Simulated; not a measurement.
GaN: opening a crack plane

GaN, P6_3mc, a = 3.218 Å, c = 5.243 Å. The program: PBE, PAW, 420 eV, Γ-centred 10×10×3 mesh on 8 atoms, Gaussian smearing 0.05 eV; no spin polarisation. One cut on (001) per cell of 8 atoms is opened rigidly by x, between planes of Ga and N that stand 1.97 Å apart; y is the energy per area (8.971 Å², 1 eV/Å² = 16.02 J/m²).

```tsv
x (Å)	y (J/m²)
0.00	0.000
0.25	0.476
0.50	1.378
0.75	?
1.00	3.154
1.50	4.404
2.00	5.134
3.00	5.734
4.50	5.901
6.00	5.946
```

Problem. Fit the universal binding curve y = W[1 − (1 + x/l) e^(−x/l)] to the other rows, give the peak stress, and predict the missing value.

Solution. Least squares gives W = 5.92 J/m² and l = 0.560 Å. The stress dy/dx peaks at x = l with W/(e l) = 38.9 GPa, for rigid faces. At x = 0.75: x/l = 1.339, y = 2.291 J/m². The run gave 2.315 J/m², so the fit is 0.024 J/m² too low, within the rms miss on the fitted rows (0.026 J/m²). Note that the gap is closed there and open in the run one row up.

Cost: 12 runs of about 3.9 core-minutes in all, on Arm Neoverse V1 (shared hosts).